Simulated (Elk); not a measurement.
## Si under changes of volume

One of the cells (20.165 Å³/atom); the others are scaled copies at fixed shape and fractional positions:

```
Si
1.0
     0.00000    2.72185    2.72185
     2.72185    0.00000    2.72185
     2.72185    2.72185    0.00000
Si
2
Direct
  0.50000 0.50000 0.50000
  0.75000 0.75000 0.75000
```

- Program: Elk 11.2.3 (patched build)
- Functional: LDA
- Potentials or basis: APW+lo converged
- rgkmax: 10
- k mesh: 8 × 8 × 8
- Occupations: fermi-dirac, width 0.05 eV
- Spin: no spin polarisation

```csv
volume (Å³/atom),energy over the lowest point (meV/atom),gap on the mesh (eV)
18.955,9.15,0.43
19.358,?,?
19.761,0.00,0.50
20.165,3.05,0.53
20.568,10.51,0.56
20.971,21.91,0.59
21.375,36.85,0.61
```

Problem. What does the run at 19.358 Å³/atom give?

Solution. Energy over the lowest point 1.85 meV/atom; gap on the mesh 0.47 eV.

Worked out: A Birch-Murnaghan fit of order 3 (a polynomial in V^(-2/3)) to the other rows has its minimum at 19.70 Å³/atom with B0 = V·E''(V) = 97 GPa and B' = 4.4. It gives 1.84 meV/atom at 19.358 Å³/atom, against the run's 1.85. A straight line through the other rows of the gap, of slope 1.51 eV per unit of ln V, gives 0.47 eV, against the run's 0.47.

Energies are extrapolated to zero smearing.

Caveats: some core charge leaks from the spheres.

A mesh can miss the band edges.

Run times: 7 timed runs behind this (LDA equation of state; inputs of 2 atoms) took 33 to 39 s of wall time each (median 36 s), on 2 threads of Arm Neoverse V2. Launch command: `OMP_NUM_THREADS=2 elk`. The hosts were shared with other jobs.
